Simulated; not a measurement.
The system is HfS2.

```xyz
3
Lattice="3.6397 0.0000 0.0000 -1.8198 3.1520 0.0000 0.0000 0.0000 6.0556" Properties=species:S:1:pos:R:3 pbc="T T T"
Hf    0.0090   -0.1257    0.0403
S     0.1158    2.1511    1.4263
S     1.8558    1.1749    4.7208
```

The cell comes from a database or a generator and needn't be the stable form of this composition.

The cell isn't the ideal one: atoms moved at random.

- Program: an electronic-structure code
- Task: relaxation of the atoms
- Functional: RPBE-LYP
- Potentials or basis: all-electron LAPW, point nuclei
- Basis error allowed: 0.001 eV/atom
- k mesh: 6 × 6 × 4
- Occupations: fermi-dirac, width 0.05 eV
- Spin: no spin polarisation

At the start: volume 23.16 Å³/atom.

Q: Where does the relaxation end?

A: Over 6 steps the energy falls by 114.3 meV/atom; space group P-3m1 (No. 164, to 0.05 Å).

Step by step:
| step | energy change (eV) | largest force (eV/Å) |
| --- | --- | --- |
| 1 | 0.0000 | 2.5406 |
| 2 | -0.2153 | 0.9339 |
| 3 | -0.2998 | 0.5927 |
| 4 | -0.3429 | 0.0145 |
| 5 | -0.3429 | 0.0147 |
| 6 | -0.3429 | 0.0022 |

Final structure:
```
Hf S
1.0
     3.63966    0.00000    0.00000
    -1.81983    3.15204    0.00000
     0.00000    0.00000    6.05556
Hf S
1 2
Direct
  0.01724 0.00504 0.00725
  0.35061 0.67180 0.25057
  0.68395 0.33845 0.76396
```

Time and hardware: the RPBE-LYP relaxation behind this (3 atoms in its input) took 3.7 min (wall time) on 2 threads of Arm Neoverse V1, with a peak memory of 0.63 GiB. Launch command: `dft run input.yaml --threads 2 --pin off --max-ram 6144MiB --backend cpu --events-out ev --progress --plain --runs-dir out`. The host was shared, and the program was a development build.
